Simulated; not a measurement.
Theory: DFT PBE, scalar-relativistic, plane waves, PAW. All cells share a 420 eV cutoff and Γ-centred k meshes spaced at most about 0.3 Å⁻¹ (about 0.25 or finer for metals, 2π included). No spin polarisation.

These are static total energies at zero pressure.

Question: Order these relaxed structures of LaBi by energy, lowest first, with the energy over the lowest of them.
A.

```cif
data_structure
_symmetry_space_group_name_H-M 'Fm-3m'
_symmetry_Int_Tables_number 225
_cell_length_a 6.6596
_cell_length_b 6.6596
_cell_length_c 6.6596
_cell_angle_alpha 90.000
_cell_angle_beta 90.000
_cell_angle_gamma 90.000
_cell_volume 295.36
loop_
_atom_site_label
_atom_site_type_symbol
_atom_site_symmetry_multiplicity
_atom_site_Wyckoff_symbol
_atom_site_fract_x
_atom_site_fract_y
_atom_site_fract_z
_atom_site_occupancy
La1 La 4 b 0.50000 0.00000 0.00000 1
Bi1 Bi 4 a 0.00000 0.00000 0.00000 1
```

B.

```cif
data_structure
_symmetry_space_group_name_H-M 'Pm-3m'
_symmetry_Int_Tables_number 221
_cell_length_a 4.0518
_cell_length_b 4.0518
_cell_length_c 4.0518
_cell_angle_alpha 90.000
_cell_angle_beta 90.000
_cell_angle_gamma 90.000
_cell_volume 66.52
loop_
_atom_site_label
_atom_site_type_symbol
_atom_site_symmetry_multiplicity
_atom_site_Wyckoff_symbol
_atom_site_fract_x
_atom_site_fract_y
_atom_site_fract_z
_atom_site_occupancy
La1 La 1 a 0.00000 0.00000 0.00000 1
Bi1 Bi 1 b 0.50000 0.50000 0.50000 1
```

C.

```cif
data_structure
_symmetry_space_group_name_H-M 'P-6m2'
_symmetry_Int_Tables_number 187
_cell_length_a 4.5682
_cell_length_b 4.5682
_cell_length_c 4.1979
_cell_angle_alpha 90.000
_cell_angle_beta 90.000
_cell_angle_gamma 120.000
_cell_volume 75.87
loop_
_atom_site_label
_atom_site_type_symbol
_atom_site_symmetry_multiplicity
_atom_site_Wyckoff_symbol
_atom_site_fract_x
_atom_site_fract_y
_atom_site_fract_z
_atom_site_occupancy
La1 La 1 b 0.00000 0.00000 0.50000 1
Bi1 Bi 1 e 0.66667 0.33333 0.00000 1
```

Answer: A (0 meV/atom), C (208 meV/atom), B (232 meV/atom). Forms: A rock salt type, Fm-3m; C tungsten carbide type, P-6m2; B caesium chloride type, Pm-3m. Counting all near atoms (those within 1.25 times the shortest distance at each site; a plus sign parts nearer from farther groups): A has La 6, Bi 6; C has La 6+2, Bi 6+2; B has La 8+6, Bi 8+6. Origin: A, reached from a Materials Project cell; B and C, invented.

For metals, differences of a few meV/atom aren't resolved. Spin–orbit coupling, which can matter for Bi, is left out. Cells relaxed within their symmetry can be saddle points. Some candidate types were left out of the draw beforehand, so a known form may be missing.
